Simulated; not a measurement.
# Compressing In$_{2}$Bi: a fit and a missing row

In$_{2}$Bi, P6_3/mmc, a = 5.536 Å, c = 6.743 Å. The structure is a COD entry; whether it is the stable form wasn't checked. The program: PBE, PAW, 420 eV, Γ-centred 9×9×6 mesh on 6 atoms, Gaussian smearing 0.10 eV; no spin polarisation. Shape and atoms are relaxed at each volume; pressure is positive in compression.

```tsv
V (Å³/atom)	P (GPa)
26.248	?
27.143	4.34
28.038	2.60
28.933	1.17
29.828	0.00
30.722	-0.99
31.617	-1.82
32.810	-2.69
```

**Question.** Take V0 = 29.828 Å³/atom, fit the third-order Birch–Murnaghan form to the other rows, and predict the missing pressure.

**Answer.** With the Eulerian strain f = ½[(V0/V)^(2/3) − 1] and y = P/[3f(1 + 2f)^(5/2)], the form is the line y = B0 + 1.5 B0 (B0′ − 4) f. Rows (f, y): 0.03245, 38.1; 0.02106, 37.1; 0.01026, 36.1; -0.00975, 35.6; -0.01904, 35.1; -0.03077, 34.2. Means f = 0.0007017, y = 36.033; Σ(Δf)² = 0.003003, ΣΔfΔy = 0.1686; the slope is their ratio. y = 35.99 + 56.15 f GPa, so B0 = 36.0 GPa and B0′ = 4 + 2 × (56.15)/(3 × 35.99) = 5.04. At V = 26.248, f = 0.04449, y = 38.49 and P = 6.36 GPa. The run gave 6.45 GPa, so the fit is 0.09 GPa too low, a small miss on the scale of the series.

Spin–orbit coupling is left out, which can shift energies with elements as heavy as these.

Cost: 8 runs of about 9.5 core-minutes in all, on Arm Neoverse V2 (shared hosts).